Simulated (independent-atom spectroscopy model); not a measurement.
Electron backscattering and penetration of Ta₂PdS₆

Material: Ta₂PdS₆, density 6.331 g/cm³ (from a cell in the Crystallography Open Database). Monte Carlo simulation with 6000 electron tracks, free-atom Dirac elastic cross sections and the Joy-Luo stopping power; no straggling, secondaries or channelling.

Beam tilt 0° from the normal.

```
beam (keV)  backscatter coefficient  mean exit energy / beam energy  depth holding 99 % of tracks (nm)  median deposition depth (nm)  radius holding 90 % of exits (nm)
         3                     0.36                            0.71                                 83                            25                                 39
        15                     0.37                            0.72                                950                           280                                520
        20                     0.38                            0.73                               1500                           440                                780
```

Run: 1.1 s of CPU time on 1 thread of Intel(R) Xeon(R) Processor @ 2.60GHz (shared host), peak memory 0.87 GiB.
